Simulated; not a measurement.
## HfAs: course of a relaxation

Method: DFT PBE, scalar-relativistic, plane waves, PAW. Settings: 420 eV cutoff, 12×12×6 k-mesh, Gaussian smearing of 0.10 eV, no spin polarisation.

What was changed in HfN: N → As on all its sites, cell and atoms relaxed.

Spin–orbit coupling is left out, which can shift energies with elements as heavy as these.

Command:

```bash
dft run input.yaml --threads 1 --pin off --max-ram 2560MiB --backend cpu --events-out ev --progress --plain --runs-dir out
```

Input:

```yaml
crystal:
  lattice:
    - [3.7014083266, 0.0, 0.0]
    - [-1.8507041633, 3.2055136406, 0.0]
    - [0.0, 0.0, 6.777243512]
  atoms:
    - { symbol: Hf, position: [0.6666666667, 0.3333333333, 0.75] }
    - { symbol: Hf, position: [0.3333333333, 0.6666666667, 0.25] }
    - { symbol: As, position: [0.0, 0.0, 0.0] }
    - { symbol: As, position: [0.0, 0.0, 0.5] }
basis:
  ecutwfc: 420
kpoints:
  mp_grid: { grid: [12, 12, 6] }
hamiltonian:
  xc: pbe
scf:
  occupations: { method: gaussian, width: 0.1 }
output:
  forces: true
  stress: true
  eigenvalues: true
relax:
  adjacent_minimum: "off"
  f_tol: 0.01
  max_steps: 60
  cell: { stress_tol: 0.1 }
```

F is the free energy. Steps run on the plane waves of an earlier cell, but the last one, and at times one on the way, on a freshly chosen basis, so a repeated geometry can differ a little in energy.

Steps:

| step | F − F(1) (eV) | largest force component (eV/Å) | V (Å³/atom) | P (GPa) |
| --- | --- | --- | --- | --- |
| 1 | 0.0000 | 0.000 | 20.103 | -0.02 |
| 2 | 0.0005 | 0.000 | 20.124 | -0.09 |
| 3 | -0.0006 | 0.000 | 20.094 | 0.05 |
| 4 | -0.0006 | 0.000 | 20.094 | 0.05 |

Relaxed structure:

```xyz
4
Lattice="3.7079 0.0000 0.0000 -1.8539 3.2111 0.0000 0.0000 0.0000 6.7507" Properties=species:S:1:pos:R:3 pbc="T T T"
Hf    1.8539    1.0704    5.0630
Hf    0.0000    2.1408    1.6877
As    0.0000    0.0000    0.0000
As    0.0000    0.0000    3.3753
```

It takes space group P6_3/mmc (No. 194, hexagonal). The conventional cell has a = 3.708 Å, b = 3.708 Å, c = 6.751 Å, α = 90.00°, β = 90.00°, γ = 120.00°. Around Hf (site symmetry -6m2) lie 6 As at 2.73 Å. As (site symmetry -3m) is surrounded by 6 Hf at 2.73 Å.

The run converged. The run took 73 s on 1 thread of Arm Neoverse V1, with other jobs on the host, peak memory 0.52 GiB.